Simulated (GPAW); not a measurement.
Crystal: TaSe2.

```xyz
3
Lattice="3.5098 0.0000 0.0000 -1.7549 3.0396 0.0000 0.0000 0.0000 6.5996" Properties=species:S:1:pos:R:3 pbc="T T T"
Ta    0.0000    0.0000    0.0000
Se    0.0000    2.0264    1.6275
Se    1.7549    1.0132    4.9721
```

The cell is a database's computed one.

```yaml
Program: GPAW 26.7.0
Task: relaxation of cell and atoms
Functional: PBE
Potentials_or_basis: GPAW PAW data sets (gpaw-data 1.2.1)
Cutoff: 600 eV
Basis: pw
k_mesh: 9 × 9 × 4
Occupations: fermi-dirac, width 0.05 eV
Spin: no spin polarisation
```

At the start: pressure 1.4 GPa; volume 23.47 Å³/atom.

**Question.** How do energy, volume and symmetry change on relaxing?

**Answer.** Over 14 steps the energy falls by 4.1 meV/atom and the volume is 24.17 Å³/atom (+3.0 %); space group P-3m1 (No. 164, to 0.05 Å).

Step by step:
```csv
step,energy change (eV),largest force (eV/Å),pressure (GPa),volume (Å³)
1,0.0000,0.3292,1.41,70.41
2,-0.0049,0.2107,0.78,70.62
3,-0.0087,0.0005,-0.30,70.95
4,-0.0091,0.0121,-0.32,70.93
5,-0.0106,0.0504,-0.19,70.64
6,-0.0109,0.0328,0.00,70.52
7,-0.0109,0.0178,0.10,70.48
8,-0.0109,0.0094,0.15,70.48
9,-0.0110,0.0105,0.25,70.54
10,-0.0112,0.0327,0.36,70.72
11,-0.0116,0.0517,0.41,71.18
12,-0.0120,0.0466,0.31,71.84
13,-0.0122,0.0190,0.11,72.37
14,-0.0122,0.0033,0.02,72.50
```

Final structure:
```xyz
3
Lattice="3.4946 0.0000 0.0000 -1.7473 3.0264 0.0000 0.0000 0.0000 6.8550" Properties=species:S:1:pos:R:3 pbc="T T T"
Ta    0.0000    0.0000    0.0000
Se    0.0000    2.0176    1.6600
Se    1.7473    1.0088    5.1950
```

Caveat: the real-space grid changes only in steps as the cell moves; this functional lacks dispersion, which binds the layers, so the pressure and a relaxed spacing across them are unreliable.

Run time: the PBE cell relaxation behind this (3 atoms in its input) took 5 min (wall time) on one thread of Intel Xeon Platinum 8488C (Sapphire Rapids). The host was shared, so the time is rough.
